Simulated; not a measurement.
**All-electron card of SnPd3**

```
Sn Pd
1.0
     4.00703    0.00000    0.00000
     0.00000    4.00703    0.00000
     0.00000    0.00000    4.00703
Sn Pd
1 3
Cartesian
  0.0000 0.0000 0.0000
  0.0000 2.0035 2.0035
  2.0035 2.0035 0.0000
  2.0035 0.0000 2.0035
```

Atom numbers follow the list: Sn1, Pd2, Pd3, Pd4.

The cell is the one relaxed in the Materials Project (mp-718), not relaxed further here; entries there can be hypothetical.

Spin polarisation is left out, and whether a magnetic state lies lower isn't shown here.

Spin–orbit coupling is left out, though it moves levels of the heavy atoms by tenths of an eV or more.

All numbers are computed: DFT, PBE, all-electron LAPW, scalar-relativistic; DFT, PBE, PAW with the program's default frozen-core files, scalar-relativistic.

For LAPW: a Γ-centred 10×10×10 k mesh, Fermi–Dirac smearing of 0.03 eV, basis error target 0.5 meV/atom, no spin polarisation. PAW takes a cutoff of 420 eV at this cell. The runs share mesh, smearing and spin set-up. Values come from LAPW unless marked.

| Quantity | Value |
| --- | --- |
| Pressure at this cell | 3.76 GPa |
| Löwdin charges (with 0.76 e of the cell spilling out of the atomic basis, so their sizes and signs hang on that basis) | Sn1 -1.03, Pd2 0.60 e |
| Volume per atom | 16.08 Å³ |

Task: Give the computed value. Band gap.

Result: none: bands cross the Fermi level, a metal.

Task: Predict this quantity. Bader charges (from the PAW run).

Result: Sn1 +0.87, Pd2 -0.29 e.

Task: Density of states at the Fermi level (0.2 eV bin): what does the calculation give?

Result: 0.57 states/eV per cell.

Timing: of two timed runs behind this (inputs of 4 atoms), the shorter took 22 s of wall time and the longer 1.8 min, on one thread (processor not recorded). The program was a development build.
